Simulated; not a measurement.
# Several inputs for In2O3

Cell: a COD entry, ions relaxed with PBE at fixed cell.

Space group Ia-3 (No. 206); a = 10.1200 Å.

| site | Wyckoff | site symmetry | x | y | z |
| --- | --- | --- | --- | --- | --- |
| In1 | 8b | .-3. | 0.2500 | 0.2500 | 0.2500 |
| In5 | 24d | 2.. | 0.9662 | 0.0000 | 0.2500 |
| O | 48e | 1 | 0.1186 | 0.1089 | 0.3453 |

One atom of each set is listed; the run and its k-mesh use a cell of 40 atoms with edges of 8.76, 8.76, 8.76 Å.

Reference run. All values are calculated (DFT, PBE, plane waves and PAW, scalar-relativistic, 420 eV cutoff, Γ-centred 3×3×3 k-points, Fermi–Dirac smearing 0.02 eV), not measured.

It gives V_zz (10²¹ V/m²) In1 8.36 (η 0.00), O -2.51 (η 0.43), among others. Each of these runs changes the input as listed (caps on SCF iterations aside):

A. scf.mixing.algorithm: not typed → broyden; scf.mixing.beta: not typed → 0.3; scf.mixing.ndim: not typed → 4; basis.xc_grid: not typed → 4
B. total_charge: not typed → 1
C. scf.mixing.algorithm: not typed → msr1; scf.mixing.beta: not typed → 0.9

Task: How does each run end, and how far do the gradients move?

Result: 

```csv
run,In1 V_zz (η),O V_zz (η),"largest change of a gradient tensor, all atoms",note
A,8.36 (0.00),-2.51 (0.43),0.00,converged
B,8.38 (0.00),-2.12 (0.85),0.59,converged; cell charge +1 on a uniform background; no gap left; odd number of electrons without spin polarisation
C,8.36 (0.00),-2.51 (0.43),0.00,converged
```

Run B moves them most, on O (V_zz from -2.51 to -2.12).

On the reference run: At this cell the PBE pressure is 8 GPa, so with PBE the cell would grow if it were relaxed. Without spin–orbit coupling (the program notes it for In) the gradients can shift by some per cent, and by up to a factor of two, as the program warns. The database positions were far from equilibrium, so the relaxed structure may not be the compound's real one.

Cost: 4 timed runs behind this (inputs of 40 atoms) took 66 s to 5.1 min of wall time each, on one thread of Intel Xeon Platinum 8259CL (Skylake/Cascade Lake). Launch command: `dft run input.yaml --threads 1 --pin off --max-ram 3072MiB --backend cpu --events-out ev --progress --plain --runs-dir out`. The hosts were shared with other jobs. The program was a development build.
